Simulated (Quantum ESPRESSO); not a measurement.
VO2 under changes of volume

One of the cells (12.336 Å³/atom); the others are scaled copies at fixed shape and fractional positions:

```
V O
1.0
     2.51207   -1.53360    0.00000
     2.51207    1.53360    0.00000
    -1.55291    0.00000    4.80323
V O
1 2
Direct
  0.00000 0.00000 0.00000
  0.26167 0.26167 0.79892
  0.73833 0.73833 0.20108
```

The cell comes from a database or a generator and needn't be the stable form of this composition.

- Program: Quantum ESPRESSO 7.5
- Functional: PBEsol
- Potentials or basis: PseudoDojo 0.4.1 SR PBEsol standard
- Cutoff: 1143 eV
- Density cutoff: 4572 eV
- k mesh: 7 × 7 × 4
- Occupations: fermi-dirac, width 0.05 eV
- Spin: collinear spin, ferromagnetic start
- Starting moments: [2.0, 0.0, 0.0] μB

```tsv
volume (Å³/atom)	energy over the lowest point (meV/atom)	pressure (GPa)	largest force (eV/Å)
11.596	0.00	-3.0	0.494
11.843	7.67	-6.9	0.462
12.090	21.01	-10.4	0.618
12.336	39.42	-13.5	0.838
12.583	62.32	-16.2	1.066
12.830	89.23	-18.7	1.287
13.077	?	?	?
```

Task: What does the run at 13.077 Å³/atom give?

Result: Energy over the lowest point 119.69 meV/atom; pressure -20.9 GPa; largest force 1.495 eV/Å.

Worked out: A Birch-Murnaghan fit of order 3 (a polynomial in V^(-2/3)) to the other rows has its minimum at 11.43 Å³/atom, just outside them, with B0 = V·E''(V) = 210 GPa and B' = 4.6 at fixed shape and positions, which overstates the stiffness. It gives 119.65 meV/atom at 13.077 Å³/atom, against the run's 119.69, and -dE/dV = -20.8 GPa, against -20.9.

Energies are extrapolated to zero smearing.

Caveats: forces of over 1 eV/Å show positions far from the minimum, so gaps and moduli don't describe the material at rest (some runs).

Cost: 7 timed runs behind this (PBEsol single point; inputs of 3 atoms) took 83 s to 2 min of wall time each (median 1.8 min), on one thread of Intel Xeon Platinum 8488C (Sapphire Rapids). Launch command: `OMP_NUM_THREADS=1 pw.x -in pw.in > pw.out`. The hosts were shared with other jobs, which can slow a run.
